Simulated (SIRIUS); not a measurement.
Crystal: PbI2.

```
Pb I
1.0
     4.55500    0.00000    0.00000
    -2.27750    3.94475    0.00000
     0.00000    0.00000    6.97700
Pb I
1 2
Direct
  0.00000 0.00000 0.00000
  0.66667 0.33333 0.73500
  0.33333 0.66667 0.26500
```

Base run:

| Property | Result |
| --- | --- |
| Program | SIRIUS 7.12.0 |
| Functional | PBEsol |
| Potentials or basis | all-electron FP-LAPW |
| Cutoff | 157 eV |
| Basis | apw+lo standard |
| k mesh | 7 × 7 × 4 |
| Occupations | fermi-dirac, width 0.05 eV |
| Spin | no spin polarisation |

Its results: band gap on the k mesh 2.12 eV, direct; largest force 0.009 eV/Å.

Question: The run is repeated on the same cell with these changes: functional from PBEsol to LDA. What comes out?

Answer: Band gap on the k mesh 2.04 eV, direct; largest force 0.069 eV/Å.

Caveats: spin-orbit coupling is left out, which as a rule narrows the gap of such compounds by several tenths of an eV.

Wall-clock times with 3 atoms in the input: LDA band structure, 4.7 min; PBEsol band structure, 5 min. They ran on one thread of Intel Xeon Platinum 8259CL (Skylake/Cascade Lake). The times give a sense of scale, and aren't a controlled comparison. The hosts were shared with other jobs.
